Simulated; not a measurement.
**Run times of several calculations on BP with Ge replacing B**

BP with Ge replacing B, cell charge +1. Cell: 54 atoms, space group F-43m, a = 9.627 Å, b = 9.627 Å, c = 9.627 Å, α = 60.00°, β = 60.00°, γ = 60.00°.

All runs are DFT with the program on 1 thread of Arm Neoverse V1 (aarch64; 8 cores open to the job, memory cap 3.0 GiB, no GPU), a shared host.

**Question.** Rank the runs by wall time, shortest first.
A. single point, PBE, 420 eV, 3×3×3 k-points, smearing 0.01 eV
B. single point at relaxed positions, r2SCAN, 500 eV, 3×3×3 k-points, smearing 0.01 eV
C. relaxation of the ions, PBE, 420 eV, 3×3×3 k-points, smearing 0.01 eV

**Answer.** A (91 s, 1.2 GiB), B (3 min, 2.3 GiB), C (4.3 min, 1.2 GiB).
